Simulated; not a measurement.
Crystal: Cu2O (Cuprite).

```xyz
6
Lattice="4.2600 0.0000 0.0000 0.0000 4.2600 0.0000 0.0000 0.0000 4.2600" Properties=species:S:1:pos:R:3 pbc="T T T"
Cu    3.1950    1.0650    3.1950
Cu    3.1950    3.1950    1.0650
Cu    1.0650    3.1950    3.1950
Cu    1.0650    1.0650    1.0650
O     2.1300    2.1300    2.1300
O     0.0000    0.0000    0.0000
```

| Property | Result |
| --- | --- |
| Program | unnamed code |
| Task | relaxation of cell and atoms |
| Functional | RPBE |
| Potentials or basis | built-in PAW |
| Cutoff | 420 eV (not typed: the program's choice for these potentials) |
| k mesh | 6 × 6 × 6 |
| Occupations | fermi-dirac, width 0.05 eV |
| Spin | no spin polarisation |

At the start: volume 12.88 Å³/atom.

How do energy, volume and symmetry change on relaxing?

It ends after 7 steps and the volume is 13.76 Å³/atom (+6.8 %); space group Pn-3m (No. 224, to 0.05 Å).

The path:
| step | energy change (eV) | largest force (eV/Å) | volume (Å³) |
| --- | --- | --- | --- |
| 1 | 0.0000 | 0.0000 | 77.31 |
| 2 | -0.0747 | 0.0000 | 79.56 |
| 3 | -0.1023 | 0.0000 | 82.10 |
| 4 | -0.1021 | 0.0000 | 82.37 |
| 5 | -0.1169 | 0.0000 | 82.37 |
| 6 | -0.1166 | 0.0000 | 82.57 |
| 7 | -0.1169 | 0.0000 | 82.57 |

Final structure:
```
CELL_PARAMETERS angstrom
4.35456 0.00000 0.00000
0.00000 4.35456 0.00000
0.00000 0.00000 4.35456
ATOMIC_POSITIONS crystal
Cu 0.75000 0.25000 0.75000
Cu 0.75000 0.75000 0.25000
Cu 0.25000 0.75000 0.75000
Cu 0.25000 0.25000 0.25000
O 0.50000 0.50000 0.50000
O 0.00000 0.00000 0.00000
```

Caveat: the plane-wave basis is chosen anew once the cell has moved, so the energies of steps on either side of that aren't comparable; the pressure holds a Pulay correction of +0.4 GPa for the finite cutoff; the PAW data sets come from PBE, with cores solved anew for the run's functional, which leaves a small shift of forces and pressure.

Run time: the RPBE cell relaxation behind this (6 atoms in its input) took 16 s on 2 threads of Arm Neoverse V2, with a peak memory of 0.4 GiB. Launch command: `dft run input.yaml --threads 2 --pin off --max-ram 5120MiB --backend cpu --events-out ev --progress --plain --runs-dir out`. The host was shared, and the program was a development build.
